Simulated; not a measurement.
**How far is PAW off for GdPd3?**

```
CELL_PARAMETERS angstrom
4.08000 0.00000 0.00000
0.00000 4.08000 0.00000
0.00000 0.00000 4.08000
ATOMIC_POSITIONS crystal
Gd 0.00000 0.00000 0.00000
Pd 0.00000 0.50000 0.50000
Pd 0.50000 0.00000 0.50000
Pd 0.50000 0.50000 0.00000
```

Atoms are numbered in the order listed.

The conventional cell has a = 4.080 Å, b = 4.080 Å, c = 4.080 Å, α = 90.00°, β = 90.00°, γ = 90.00°. Gd (atom 1) is surrounded by 12 Pd at 2.88 Å. Pd (atom 2) is surrounded by 4 Gd at 2.88 Å and 8 Pd at 2.88 Å.

The geometry is COD entry 1522422, unchecked; take it as a test cell.

Semilocal functionals without a Hubbard term describe localised f shells poorly; where the shell is localised, the real material differs.

The magnetic state is the one reached from the start moments; no search over orders was made, so it needn't be the ground state.

Spin–orbit coupling is left out, though it moves levels of the heavy atoms by tenths of an eV or more.

All numbers are computed: DFT, PBE, PAW with the program's default frozen-core files, scalar-relativistic; DFT, PBE, all-electron LAPW, scalar-relativistic.

For PAW: a Γ-centred 10×10×10 k mesh, Fermi–Dirac smearing of 0.08 eV, cutoff 420 eV, spin-polarised from start moments Gd1 7 μB. LAPW targets a basis error of 1 meV/atom. The runs share mesh, smearing and spin set-up. Plane-wave (PAW) pressures include the program's estimate of the Pulay term.

Stress and pressure are positive in compression.

Levels count from the Fermi level.

PAW results:

```csv
quantity,PAW
pressure (GPa),6.85
moment of the cell (μB),7.074
highest filled spin-up level at M (eV),-0.992
lowest empty spin-up level at M (eV),2.125
highest filled spin-up level at Γ (eV),-0.112
lowest empty spin-up level at Γ (eV),3.569
```

Question: What does LAPW (all electrons) give for the same quantities?

Answer: 
```json
{"quantity": "pressure (GPa)", "LAPW": "6.81"}
{"quantity": "moment of the cell (μB)", "LAPW": "7.074"}
{"quantity": "highest filled spin-up level at M (eV)", "LAPW": "-0.990"}
{"quantity": "lowest empty spin-up level at M (eV)", "LAPW": "2.124"}
{"quantity": "highest filled spin-up level at Γ (eV)", "LAPW": "-0.112"}
{"quantity": "lowest empty spin-up level at Γ (eV)", "LAPW": "3.572"}
```

Time and hardware: of two timed runs behind this (inputs of 4 atoms), the shorter took 99 s of wall time and the longer 8 min, on one thread (processor not recorded). The program was a development build.
